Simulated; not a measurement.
CuO (Tenorite):

```
Cu O
1.0
     2.34185   -1.71130    0.00000
     2.34185    1.71130    0.00000
    -0.85003    0.00000    5.05787
Cu O
2 2
Direct
  0.50000 0.00000 0.50000
  0.00000 0.50000 0.00000
  0.41840 0.58160 0.75000
  0.58160 0.41840 0.25000
```

```yaml
Program: an electronic-structure code
Task: relaxation of cell and atoms
Functional: r2SCAN
Potentials_or_basis: built-in PAW
Cutoff: "500 eV (not typed: the program's choice for these potentials)"
k_mesh: 10 × 10 × 5
Occupations: fermi-dirac, width 0.05 eV
Spin: no spin polarisation
Hubbard_terms: Cu d U = 3 eV
```

At the start: volume 10.13 Å³/atom.

Problem. How do energy, volume and symmetry change on relaxing?

Solution. It ends after 16 steps and the volume is 10.82 Å³/atom (+6.7 %); space group P4_2/mmc (No. 131, to 0.05 Å).

Step by step:
| step | energy change (eV) | largest force (eV/Å) | volume (Å³) |
| --- | --- | --- | --- |
| 1 | 0.0000 | 0.2118 | 40.54 |
| 2 | -0.0088 | 0.1798 | 40.82 |
| 3 | -0.0262 | 0.1401 | 41.09 |
| 4 | -0.0389 | 0.1129 | 42.86 |
| 5 | -0.0488 | 0.0704 | 42.92 |
| 6 | -0.0547 | 0.0011 | 42.97 |
| 7 | -0.0550 | 0.0010 | 43.00 |
| 8 | -0.0551 | 0.0009 | 43.02 |
| 9 | -0.0551 | 0.0004 | 43.04 |
| 10 | -0.0629 | 0.0001 | 43.04 |
| 11 | -0.0625 | 0.0008 | 43.65 |
| 12 | -0.0645 | 0.0608 | 43.26 |
| 13 | -0.0659 | 0.0013 | 43.26 |
| 14 | -0.0659 | 0.0007 | 43.26 |
| 15 | -0.0659 | 0.0012 | 43.27 |
| 16 | -0.0663 | 0.0012 | 43.27 |

Final structure:
```yaml
crystal:
  lattice:
    - [2.05430, -2.04333, 0.15850]
    - [2.05430, 2.04333, 0.15850]
    - [-0.40333, 0.00000, 5.12271]
  atoms:
    - { symbol: Cu, position: [0.50000, 0.00000, 0.50000] }
    - { symbol: Cu, position: [0.00000, 0.50000, 0.00000] }
    - { symbol: O, position: [0.49948, 0.50052, 0.75000] }
    - { symbol: O, position: [0.50052, 0.49948, 0.25000] }
```

Caveat: the plane-wave basis is chosen anew once the cell has moved, so the energies of steps on either side of that aren't comparable; the run has no spin polarisation; U without spin polarisation on a metal has little footing; the PAW data sets come from PBE, with cores solved anew for the run's functional, which leaves a small shift of forces and pressure.

Run time: the r2SCAN+U cell relaxation behind this (4 atoms in its input) took 3.8 min on 2 threads of Arm Neoverse V2, with a peak memory of 0.7 GiB. Launch command: `dft run input.yaml --threads 2 --pin off --max-ram 5632MiB --backend cpu --events-out ev --progress --plain --runs-dir out`. The host was shared, so the time is rough. The program was a development build.
